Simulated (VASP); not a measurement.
This VASP 6.6.1 run on CaIn needs a look.

Contents of run.py:

```python
from ase.calculators.vasp import Vasp
from ase.eos import EquationOfState
from ase.io import Trajectory
from ase.io import read
from ase.units import GPa

atoms = read('CaIn.cif')
atoms.set_initial_magnetic_moments([0.5, 0.0])
calc = Vasp(
    directory='calc',
    xc='revpbe',
    pp='PBE',
    setups='minimal',
    pp_version='54',
    prec='Accurate',
    encut=500,
    ediff=1e-06,
    ismear=0,
    sigma=0.1,
    lreal=False,
    lasph=True,
    nelm=66,
    algo='Normal',
    isif=2,
    lwave=False,
    lcharg=False,
    ispin=2,
    lorbit=11,
    kpts=[3, 3, 3],
    gamma=True,
)
atoms.calc = calc
cell = atoms.cell.copy()
volumes, energies = [], []
traj = Trajectory('eos.traj', 'w')
for x in [0.94, 0.96, 0.98, 1.0, 1.02, 1.04, 1.06]:
    atoms.set_cell(cell * x ** (1 / 3), scale_atoms=True)
    volumes.append(atoms.get_volume())
    energies.append(atoms.get_potential_energy())
    traj.write(atoms)
    print(f'{x:5.2f} {volumes[-1]:12.5f} {energies[-1]:14.6f}')

v0, e0, B = EquationOfState(volumes, energies, eos='vinet').fit()
print(f'V0 = {v0:.4f} A^3, E0 = {e0:.6f} eV, B = {B / GPa:.2f} GPa')
```

The input CaIn.cif:

```cif
data_CaIn
_cell_length_a 3.84336532
_cell_length_b 3.84336532
_cell_length_c 3.84336532
_cell_angle_alpha 90.00000000
_cell_angle_beta 90.00000000
_cell_angle_gamma 90.00000000
_space_group_name_H-M_alt 'P1'
_space_group_name_Hall 'P 1'
_space_group_IT_number 1
loop_
_space_group_symop_operation_xyz
'x,y,z'
loop_
_atom_site_label
_atom_site_type_symbol
_atom_site_symmetry_multiplicity
_atom_site_Wyckoff_symbol
_atom_site_fract_x
_atom_site_fract_y
_atom_site_fract_z
_atom_site_occupancy
In1 In 1 a 0.5000000000 0.5000000000 0.5000000000 1
Ca1 Ca 1 a 0.0000000000 0.0000000000 0.0000000000 1
```

Potentials or basis: VASP PAW PBE potentials, release 54 (In, Ca_pv).

Command:

```bash
$ python run.py
```

Output:

```text
0.94     53.36578      -4.654145
 0.96     54.50122      -4.685398
 0.98     55.63666      -4.709957
 1.00     56.77211      -4.728316
 1.02     57.90755      -4.740970
 1.04     59.04299      -4.748420
 1.06     60.17843      -4.751122
<dir> UserWarning: The minimum volume of your fit is not in your volumes.  You may not have a minimum in your dataset!
  warnings.warn(
V0 = 60.2879 A^3, E0 = -4.751135 eV, B = 32.61 GPa
```

OUTCAR:

```text
ENCUT = 500.000000
[... 349 lines left out ...]
--------------------------------------------------
tot         -0.006   0.177   0.082   0.252
```

Question: How did it end, and where is the flaw?

Answer: Self-consistency was reached. The input holds a flaw that was put in on purpose: cell typed in bohr. The program doesn't stop on it, so the numbers can't be trusted though the run ends normally.

The revPBE equation of state behind this (2 atoms in its input) took 36 s on one MPI rank of AMD EPYC 9R45 (Zen 5). The host was shared with other jobs, which can slow a run.
